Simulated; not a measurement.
**AlAs: strain energy, fitted**

AlAs, P6_3mc, a = 4.042 Å, c = 6.641 Å. This isn't the usual stable structure of the compound. The program: PBE, PAW, 420 eV, Γ-centred 12×12×4 mesh on 4 atoms, Gaussian smearing 0.02 eV; no spin polarisation. Series: biaxial strain in the a-b plane, c and atoms relaxed; x is the strain in per cent. y is the free energy over the unstrained cell, V0 = 23.487 Å³/atom.

```tsv
x (%)	y (meV/atom)
-3.0	21.62
-2.0	9.45
-1.0	?
0.0	0.00
1.0	2.22
2.0	8.71
3.0	19.22
```

Question: Fit y = c2 x² + c3 x³ to the other rows, turn c2 into a modulus, and predict the missing energy.

Answer: Least squares on the rows shown. y = 2.2690 x² − 0.044593 x³. In eV per unit strain² c2 is 22.69; M is the biaxial modulus (E = M V0 ε²): 22.69 × 160.2 / (23.487) = 155 GPa. At x = -1.0 the fit asked for gives 2.31 meV/atom. The run gave 2.33 meV/atom, so the fit is 0.02 meV/atom too low, a small miss on the scale of the series.

Time and hardware: 14 of the runs behind this (inputs of 4 atoms) took 8.6 to 48 s of wall time each (median 21 s), on one thread of Arm Neoverse V1 or Intel Xeon at 2.7 GHz. The hosts were shared, and the program was a development build.
